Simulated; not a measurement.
Re:

```
Re
1.0
     2.76080    0.00000    0.00000
    -1.38040    2.39092    0.00000
     0.00000    0.00000    4.45820
Re
2
Direct
  0.66667 0.33333 0.75000
  0.33333 0.66667 0.25000
```

Base run:

| Item | Value |
| --- | --- |
| Program | unnamed code |
| Functional | r2SCAN |
| Potentials or basis | all-electron LAPW, scalar-relativistic |
| Cutoff | 281 eV (chosen from the basis error) |
| Basis error allowed | 0.001 eV/atom |
| k mesh | 11 × 11 × 6 |
| Occupations | fermi-dirac, width 0.05 eV |
| Spin | no spin polarisation |

Its results: pressure -0.4 GPa.

Question: The run is repeated on the same cell with these changes: functional from r2SCAN to revPBE. What comes out?

Answer: Pressure 8.9 GPa.

Wall times with 2 atoms in the input: revPBE band structure, 33 s; r2SCAN band structure, 37 s. They ran on one thread of Arm Neoverse V2. This isn't a like-for-like benchmark. The hosts were shared, and the program was a development build.
